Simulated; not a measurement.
Convergence test, Al₃Ni₅

All numbers below come from an electronic-structure code, DFT PBE, scalar-relativistic, plane waves, PAW.

```xyz
8
Lattice="3.2704 -3.6719 0.0220 3.2883 3.6878 -0.0158 0.0035 -0.0190 3.7946" Properties=species:S:1:pos:R:3 pbc="T T T"
Al    3.3347   -0.0042   -0.0269
Al    3.3089   -2.0403    2.0028
Al    3.3691    1.9675    1.7129
Ni   -0.0436    0.0270    0.1248
Ni    1.6645    1.8361   -0.0655
Ni    1.6265   -1.7614   -0.0182
Ni    1.8456   -0.1104    1.9953
Ni    4.7414    0.2280    1.7529
```

| Item | Value |
| --- | --- |
| Γ-centred k-mesh | 6×6×8 |
| occupation rule | Gaussian smearing, 0.1 eV |
| spin treatment | unpolarised |
| valence charge of the PAW sets | Al 3, Ni 18 |

The atoms are held and the plane-wave cutoff is swept. Energies are extrapolated to zero smearing and count from the reference run, 600 eV. The cell was strained and its atoms displaced at random, so that forces don't vanish. Pressure is positive in compression and holds a correction for the finite cutoff (Pulay stress).

Times are rough; the reference took 110 s on 2 threads of Intel(R) Xeon(R) Processor @ 2.50GHz (Skylake/Cascade Lake), with other jobs on the host, peak memory 1.1 GiB.

```csv
cutoff (eV),ΔE (meV/atom),P (GPa),largest change of a force component (eV/Å),plane waves at Γ,wall time (s)
200,?,?,?,?,?
250,1583,12.14,0.339,823,36
300,?,?,?,?,?
350,15.1,8.91,0.012,1371,54
420,1.40,8.73,0.001,1799,68
600,0.00,8.72,0.000,3051,110
```

Problem. Fill in the withheld rows.

Solution. The withheld rows:

```tsv
cutoff (eV)	ΔE (meV/atom)	P (GPa)	largest change of a force component (eV/Å)	plane waves at Γ	wall time (s)
200	9517	5.47	1.293	597	31
300	199	10.32	0.047	1075	44
```